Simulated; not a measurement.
# A vibration from a frozen displacement in VN

Theory: DFT PBE, scalar-relativistic, plane waves, PAW. Settings: plane waves to 420 eV, k-mesh 14×14×14 (Γ-centred), Gaussian smearing 0.15 eV. No spin polarisation. Energies are free energies at this smearing, counted from the undisturbed cell; pressure is positive in compression.

The undisturbed cell (relaxed at this level; with this scan's settings it stands at 0.1 GPa):

```yaml
crystal:
  lattice:
    - [4.11658, 0.00000, 0.00000]
    - [0.00000, -4.11658, 0.00000]
    - [0.00000, 0.00000, -4.11658]
  atoms:
    - { symbol: V, position: [0.00000, 0.00000, 0.00000] }
    - { symbol: V, position: [0.50000, 0.50000, 0.00000] }
    - { symbol: V, position: [0.50000, 0.00000, 0.50000] }
    - { symbol: V, position: [0.00000, 0.50000, 0.50000] }
    - { symbol: N, position: [0.50000, 0.00000, 0.00000] }
    - { symbol: N, position: [0.00000, 0.50000, 0.00000] }
    - { symbol: N, position: [0.00000, 0.00000, 0.50000] }
    - { symbol: N, position: [0.50000, 0.50000, 0.50000] }
```

Atom 5 (N) is moved by x along the Cartesian unit vector (0.707, 0.707, 0.000); the cell and all other atoms stay fixed. The cell's volume is 69.76 Å³; the moved atoms weigh 14.007 u together and the others 245.787 u.

```csv
x (Å),ΔE (meV/cell),total force on the moved atoms along the move (eV/Å),pressure (GPa)
-0.1000,47.87,0.9668,0.5028
-0.0600,17.13,0.5729,0.2289
0.0000,0.00,0.0000,0.0742
0.0800,30.53,-0.7679,0.3489
```

**Question.** What frequency belongs to this motion?

**Answer.** The force constant is k = −dF/dx = 9.570 eV/Å², from the parabola through x = -0.0600, 0 and 0.0800. In every cell the moved atoms swing against the rest, so the mass is μ = m₁m₂/(m₁ + m₂) = 13.252 u, and ν̃ = 521.5 cm⁻¹ × √(|k|/μ) = 443 cm⁻¹. The pattern needn't be a normal mode: ν̃² is then a weighted mean of the squared nonzero frequencies at the zone centre of this cell, so it lies between the lowest and the highest of them.

**Question.** How far does the harmonic law reach?

**Answer.** At x = -0.100 Å, kx²/2 = 47.85 meV against the computed 47.87 meV (+0.1 %): the well is still close to harmonic there.

In a metal these slopes depend on the k mesh and the smearing.

Cost: 4 runs of about 4.7 core-minutes in all, on Intel Xeon Platinum 8488C (Sapphire Rapids) (shared hosts).

The restoring force reflects nitrogen held in an octahedral cage of vanadium by V d–N p covalent bonds with some ionic character, and the light nitrogen carries most of the motion. Because the site is cubic, the harmonic force constant is the same in every direction, so 443 cm⁻¹ isn't special to the chosen diagonal.

Inversion symmetry also forbids a cubic term in the energy. The force per unit displacement nevertheless grows steadily with amplitude, which points to a weak quartic hardening, probably from short-range V–N repulsion. The fitted slope absorbs part of this, so the near-perfect energy match at -0.100 Å somewhat flatters the harmonic law. The pressure rises for displacements of either sign, so this motion favours a larger cell and should stiffen under compression.

The positive curvature doesn't establish that cubic VN is dynamically stable: its known low-temperature distortion involves cooperative zone-boundary motion, and a soft mode of that kind can be hidden when a single nitrogen atom is displaced.
